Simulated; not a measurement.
Runs of the program on ZnF2. It takes space group P4_2/mnm (No. 136, tetragonal). The conventional cell has a = 4.705 Å, b = 4.705 Å, c = 3.134 Å, α = 90.00°, β = 90.00°, γ = 90.00°. Zn (site symmetry mmm) has 6 F at 2.01 to 2.05 Å as nearest neighbours. F (site symmetry m2m) is surrounded by 3 Zn at 2.01 to 2.05 Å.

| task | level | cell | cutoff (eV) | points for each segment of the path | gap on the mesh (eV) | pressure (GPa) | largest force (eV/Å) |
| --- | --- | --- | --- | --- | --- | --- | --- |
| relaxation of cell and atoms | LDA | relaxed | 420 | - | 3.45 | 0.0 | - |
| band structure | PBEsol | as given | 420 | 14 | 3.41 | 0.2 | 0.07 |
| band structure | LDA | as given | 420 | 14 | (a) | -5.7 | 0.11 |
| band structure | r2SCAN | as given | 500 | 14 | (c) | (b) | 0.05 |

Alike in all rows: potentials or basis built-in PAW; no spin polarisation; k mesh 6 × 6 × 9; smearing fermi-dirac 0.05 eV.

Question: Estimate the missing entries.

Answer: (a) 3.34; (b) -0.4; (c) 4.25.

Caveats: the PAW data sets come from PBE, with cores solved anew for the run's functional, which leaves a small shift of forces and pressure; odd divisions of the mesh miss points on the zone boundary, where band edges often lie, so the gap on the mesh can be too wide (some runs); the plane-wave basis is chosen anew once the cell has moved, so the energies of steps on either side of that aren't comparable (some runs).

A k mesh can miss the band edges.

Runs at the PBE level aren't shown here.

Wall time of the runs with 6 atoms in the input: LDA band structure, 11 s; PBEsol band structure, 12 s; r2SCAN band structure, 18 s; LDA cell relaxation, 33 s. They ran on 2 threads of Intel Xeon at 2.7 GHz. Launch command: `dft run input.yaml --threads 2 --pin off --max-ram 5632MiB --backend cpu --events-out ev --progress --plain --runs-dir out`. This isn't a like-for-like benchmark. The hosts were shared, so the times are rough. The program was a development build.
